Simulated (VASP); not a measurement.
BaZn:

```
CELL_PARAMETERS angstrom
4.07851 0.00000 0.00000
0.00000 4.07851 0.00000
0.00000 0.00000 4.07851
ATOMIC_POSITIONS crystal
Ba 0.00000 0.00000 0.00000
Zn 0.50000 0.50000 0.50000
```

The cell comes from a database or a generator and needn't be the stable form of this composition.

```yaml
Program: VASP 6.6.1
Task: relaxation of cell and atoms
Functional: PBEsol
Dispersion: D3(BJ)
Potentials_or_basis: VASP PAW PBE potentials, release 64 (Ba_sv, Zn)
Cutoff: 600 eV
k_mesh: 7 × 7 × 7, shifted
Occupations: fermi-dirac, width 0.1 eV
Spin: no spin polarisation
```

At the start: pressure -2.5 GPa; volume 33.92 Å³/atom.

Task: Where does the relaxation end?

Result: Over 3 steps the energy falls by 31.4 meV/atom and the volume is 30.30 Å³/atom (-10.7 %); space group Pm-3m (No. 221, to 0.05 Å).

Step by step:
```tsv
step	energy change (eV)	largest force (eV/Å)	pressure (GPa)	volume (Å³)
1	0.0000	0.0000	-2.50	67.84
2	-0.0562	0.0000	-0.96	62.78
3	-0.0629	0.0000	-0.02	60.60
```

Final structure:
```cif
data_structure
_symmetry_space_group_name_H-M 'P 1'
_symmetry_Int_Tables_number 1
_cell_length_a 3.9279
_cell_length_b 3.9279
_cell_length_c 3.9279
_cell_angle_alpha 90.000
_cell_angle_beta 90.000
_cell_angle_gamma 90.000
_cell_volume 60.60
loop_
_atom_site_label
_atom_site_type_symbol
_atom_site_fract_x
_atom_site_fract_y
_atom_site_fract_z
_atom_site_occupancy
Ba1 Ba 0.00000 0.00000 0.00000 1
Zn1 Zn 0.50000 0.50000 0.50000 1
```

Caveat: the PAW data sets were made with another functional, which shifts forces and pressure a little; pairwise dispersion overbinds metals, which lowers pressure and volume.

The PBEsol+D3(BJ) cell relaxation behind this (2 atoms in its input) took 37 s on one MPI rank of Intel Xeon 6975P-C (Granite Rapids). The command was `mpirun -np 1 vasp_std > vasp.out`. The host was shared with other jobs, which can slow a run.
